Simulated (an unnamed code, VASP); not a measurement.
**Two plane-wave programs on HgS**

```
Hg S
1.0
     0.00000    2.92585    2.92585
     2.92585    0.00000    2.92585
     2.92585    2.92585    0.00000
Hg S
1 1
Direct
  0.00000 0.00000 0.00000
  0.75000 0.75000 0.75000
```

Measurements of this composition are mostly on another form, of space group No. 152.

Alike in both runs: task band structure; functional r2SCAN; k mesh 8 × 8 × 8; occupations fermi-dirac, width 0.05 eV; no spin polarisation.

```csv
,VASP,unnamed code
version,VASP 6.6.1,unnamed code
potentials or method,"VASP PAW PBE potentials, release 64 (Hg, S)",unnamed-code PAW
plane-wave cutoff (eV),520,500
valence electrons in the cell,18,26
```

The unnamed code gave:

| Property | Result |
| --- | --- |
| gap on the k mesh at the Fermi level (eV) | none |
| pressure (GPa) | 2.5 |

Task: What did VASP give for the same quantities?

Result: gap on the k mesh at the Fermi level (eV): none; pressure (GPa): 2.8.

A gap of «none» marks a metal or a gap that the smearing closes. With one functional, cell and mesh, what is left measures potentials, basis and numerics. The two sets of potentials don't hold the same shells in valence.

Caveats: spin-orbit coupling is left out, which moves the levels of the heavy elements; the PAW data sets were made with another functional, which shifts forces and pressure a little (VASP); the PAW data sets come from PBE, with cores solved anew for the run's functional, which leaves a small shift of forces and pressure (unnamed code).

Time and hardware:

- unnamed code: 17 s of wall time on 2 threads of an Intel Xeon at 2.5 GHz (Skylake/Cascade Lake), started by `dft run input.yaml --threads 2 --pin off --max-ram 5632MiB --backend cpu --events-out ev --progress --plain --runs-dir out`.

Each time is that of a single run on a shared host, so it is rough. A time includes anything else that the run computed. The unnamed code was a development build.
